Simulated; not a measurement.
**K₂Ag₄Se₃, one structure, two calculations**

Cell: a structure deposited in the COD, ions relaxed with PBE at fixed cell.

Space group C2/m (No. 12); a = 17.7700, b = 4.4470, c = 11.8560 Å, β = 108.40°.

```
site  Wyckoff  site symmetry       x       y       z
  K1       4i              m  0.1862  0.0000  0.3437
  K3       4i              m  0.3371  0.0000  0.1629
 Ag5       4i              m  0.5877  0.0000  0.0816
 Ag7       4i              m  0.5905  0.0000  0.5178
 Ag9       4i              m  0.0090  0.0000  0.8778
Ag11       4i              m  0.0185  0.0000  0.6298
Se13       4i              m  0.1651  0.0000  0.6182
Se15       4i              m  0.1486  0.0000  0.0410
Se17       4i              m  0.4651  0.0000  0.7229
```

One atom of each set is listed; the run and its k-mesh use a cell of 18 atoms with edges of 9.16, 9.16, 11.86 Å.

First run. Level of theory: DFT, PBE, plane waves and PAW, scalar-relativistic, 420 eV cutoff, Γ-centred 8×8×3 k-points, Fermi–Dirac smearing 0.05 eV.

| site | V_zz (10²¹ V/m²) | η |
| --- | --- | --- |
| K1 | 0.52 | 0.18 |
| K3 | -0.47 | 0.44 |
| Ag5 | 11.12 | 0.82 |
| Ag7 | 9.91 | 0.51 |
| Ag9 | -5.10 | 0.52 |
| Ag11 | 6.47 | 0.62 |
| Se13 | -16.85 | 0.77 |
| Se15 | -13.32 | 0.81 |
| Se17 | -22.6 | 0.41 |

Second run. The same atoms and settings, except that the gradients are read without the response of the frozen cores to their surroundings (frozen_core: stored), which the first run includes.

(1) What does the second run give?

Results:

(1) 

```csv
site,V_zz,η,change of V_zz
K1,0.51,0.17,-0.01
K3,-0.46,0.47,+0.01
Ag5,10.74,0.83,-0.38
Ag7,9.43,0.51,-0.48
Ag9,-4.87,0.51,+0.23
Ag11,6.12,0.64,-0.35
Se13,-16.18,0.77,+0.67
Se15,-12.76,0.81,+0.56
Se17,-21.7,0.41,+0.88
```

The largest change of V_zz is on Se17, from -22.6 to -21.7. In per cent, |V_zz| changes by -5 to -3 on Ag, -4 on Se (all sites that start above 2).

The run finds no gap above 0.1 eV (a metal, or nearly one), so the gradients can move by 10 % or more with the k-mesh. Without spin–orbit coupling (the program notes it for Ag) the gradients can shift by some per cent, and by up to a factor of two, as the program warns. Semilocal functionals make gaps too small and can close them, so the real compound need not be a metal.

Time and hardware: of two timed runs behind this (inputs of 18 atoms), the shorter needed 1.8 min of wall time and the longer 5.9 min, on 4 threads of Arm Neoverse V1. Launch command: `dft run input.yaml --threads 4 --pin off --max-ram 8192MiB --backend cpu --events-out ev --progress --plain --runs-dir out`. The hosts were shared, and the program was a development build.
